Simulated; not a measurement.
GaPO4: pressure against volume

GaPO4, P3_121, a = 5.009 Å, c = 11.257 Å. The structure is a COD entry; whether it is the stable form wasn't checked. The program: PBE, PAW, 420 eV, Γ-centred 6×6×2 mesh on 18 atoms, Gaussian smearing 0.02 eV; no spin polarisation. Shape and atoms are relaxed at each volume; pressure is positive in compression.

| V (Å³/atom) | P (GPa) |
| --- | --- |
| 11.960 | 6.01 |
| 12.368 | 4.17 |
| 12.775 | 2.57 |
| 13.183 | 1.21 |
| 13.591 | 0.01 |
| 13.999 | -1.02 |
| 14.406 | -1.93 |
| 14.950 | ? |

Question: Take V0 = 13.591 Å³/atom, count pressures from its P0 = 0.01 GPa, fit the third-order Birch–Murnaghan form to the other rows, and predict the missing pressure.

Answer: With the Eulerian strain f = ½[(V0/V)^(2/3) − 1] and y = (P − P0)/[3f(1 + 2f)^(5/2)], the form is the line y = B0 + 1.5 B0 (B0′ − 4) f. Rows (f, y): 0.04448, 36.3; 0.03244, 36.5; 0.02107, 36.5; 0.01026, 37.1; -0.00976, 37.0; -0.01904, 37.4. Means f = 0.01324, y = 36.800; Σ(Δf)² = 0.002986, ΣΔfΔy = -0.04859; the slope is their ratio. y = 37.02 − 16.27 f GPa, so B0 = 37.0 GPa and B0′ = 4 + 2 × (-16.27)/(3 × 37.02) = 3.71. At V = 14.950, f = -0.03078, y = 37.52 and P = -2.95 GPa. The run gave -2.98 GPa, so the fit is 0.03 GPa too high, a small miss on the scale of the series. The form still works here, 22 % of the fitted range beyond its end.

Cost: 8 runs of about 29 core-minutes in all, on Arm Neoverse V2 (shared hosts).